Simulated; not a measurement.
A sound run on AlFe₃ (Fm-3m), volume scaled by 1.04 (DFT, PBE, PAW with the program's default frozen-core files, scalar-relativistic):

```yaml
crystal:
  lattice:
    - [0.0, 2.9251352188, 2.9251352188]
    - [2.9251352188, 0.0, 2.9251352188]
    - [2.9251352188, 2.9251352188, 0.0]
  atoms:
    - { symbol: Al, position: [0.0, 0.0, 0.0] }
    - { symbol: Fe, position: [0.5, 0.5, 0.5], spin: 3.0 }
    - { symbol: Fe, position: [0.25, 0.25, 0.25], spin: 3.0 }
    - { symbol: Fe, position: [0.75, 0.75, 0.75], spin: 3.0 }
magnetization:
  spin_polarized: true
kpoints:
  mp_grid: { grid: [9, 9, 9] }
scf:
  occupations: { method: fermi_dirac, width: 0.05 }
  lower_state_search: "off"
hamiltonian:
  xc: pbe
  pseudopotentials: { kind: paw }
output:
  forces: true
  stress: true
  eigenvalues: true
  populations: true
```

It converged in 12 iterations. Site moments (μB): Al1 -0.09, Fe2 2.45, Fe3 2.11, Fe4 2.11. Cell moment 6.36 μB. Pressure -7.88 GPa.

The input is then changed, output keys apart:

```diff
+  spin_orbit: true
+  max_iter: 60
-  pseudopotentials: { kind: paw }
+  pseudopotentials: { kind: nc }
```

Question: What does the program do with it?

Answer: The input was rejected before any iteration. The fault put in on purpose is spin-orbit coupling on scalar files; the log may name another complaint first.
```
Error: 2 input errors — fix all and re-run
  1. inconsistent input (magnetization.spin_orbit, magnetization.noncollinear): true requires noncollinear: true — spin–orbit coupling acts on 2-spinor wavefunctions; set both flags
  2. inconsistent input (magnetization.spin_orbit, hamiltonian.pseudopotentials.kind): true requires a fully-relativistic hamiltonian.pseudopotentials.kind (nc_fr or paw_fr), or kind: all_electron without datasets and paw, which then solves Dirac's equation on LAPW. paw_fr resolves this project's PAW files (source: dft) by j as it reads them
```
